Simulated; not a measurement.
# CuPd: the effect of functional

The system is CuPd.

```
Pd Cu
1.0
     1.38114    0.79740    4.30170
    -1.38114    0.79740    4.30170
     0.00000   -1.59481    4.30170
Pd Cu
1 1
Direct
  0.50000 0.50000 0.50000
  0.00000 0.00000 0.00000
```

The cell comes from a database or a generator and needn't be the stable form of this composition.

The cell isn't the ideal one: volume scaled by 1.06.

Alike in all runs:

* Program: an electronic-structure code
* Task: single point
* Potentials or basis: all-electron LAPW, scalar-relativistic
* Cutoff: 274 eV (chosen from the basis error)
* Basis error allowed: 0.001 eV/atom
* k mesh: 11 × 11 × 11
* Occupations: fermi-dirac, width 0.05 eV
* Spin: no spin polarisation

Question: One run gave: pressure -9.0 GPa. Which functional did it use?
A. LDA
B. PBEsol
C. r2SCAN

Answer: C.

```tsv
functional	pressure (GPa)
LDA	-17.4
PBEsol	-12.2
r2SCAN	-9.0
```

Wall time of the runs with 2 atoms in the input: LDA single point, 56 s; PBEsol single point, 59 s; r2SCAN single point, 62 s. They ran on one thread of Intel Xeon at 2.7 GHz. This isn't a like-for-like benchmark. The hosts were shared, and the program was a development build.
